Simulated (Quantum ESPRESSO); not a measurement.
**SnSeS under changes of volume**

One of the cells (25.975 Å³/atom); the others are scaled copies at fixed shape and fractional positions:

```
Sn Se S
1.0
     3.76020    0.00000    0.00000
    -1.88010    3.25643    0.00000
     0.00000    0.00000    6.36403
Sn Se S
1 1 1
Cartesian
  0.0000 2.1710 0.0487
  0.0000 0.0000 4.8221
  1.8801 1.0855 1.4933
```

The cell comes from a database or a generator and needn't be the stable form of this composition.

| Quantity | Value |
| --- | --- |
| Program | Quantum ESPRESSO 7.5 |
| Functional | LDA |
| Potentials or basis | GBRV 1.5 LDA |
| Cutoff | 925 eV |
| Density cutoff | 7401 eV |
| k mesh | 8 × 8 × 4 |
| Occupations | fermi-dirac, width 0.05 eV |
| Spin | no spin polarisation |

```tsv
volume (Å³/atom)	energy over the lowest point (meV/atom)	pressure (GPa)	gap on the mesh (eV)	largest force (eV/Å)
24.417	4.46	2.1	0.95	0.578
24.936	0.00	0.5	0.91	0.344
25.456	0.66	-1.0	0.87	0.137
25.975	?	?	?	?
26.495	15.11	-3.5	0.81	0.248
27.015	27.92	-4.5	0.77	0.414
27.534	43.90	-5.5	0.74	0.566
```

Question: What does the run at 25.975 Å³/atom give?

Answer: Energy over the lowest point 5.87 meV/atom; pressure -2.3 GPa; gap on the mesh 0.84 eV; largest force 0.068 eV/Å.

Worked out: A Birch-Murnaghan fit of order 3 (a polynomial in V^(-2/3)) to the other rows has its minimum at 25.12 Å³/atom with B0 = V·E''(V) = 73 GPa and B' = 4.8 at fixed shape and positions, which overstates the stiffness. It gives 5.86 meV/atom at 25.975 Å³/atom, against the run's 5.87, and -dE/dV = -2.3 GPa, against -2.3. A straight line through the other rows of the gap, of slope -1.73 eV per unit of ln V, gives 0.84 eV, against the run's 0.84.

Energies are extrapolated to zero smearing.

Caveats: spin-orbit coupling is left out, which moves the levels of the heavy elements.

A mesh can miss the band edges.

Time and hardware: 7 timed runs behind this (LDA single point; inputs of 3 atoms) took 45 to 54 s of wall time each (median 52 s), on 2 MPI ranks of Arm Neoverse V1. Launch command: `OMP_NUM_THREADS=1 mpirun -n 2 pw.x -nk 2 -in pw.in > pw.out`. The hosts were shared with other jobs, which can slow a run.
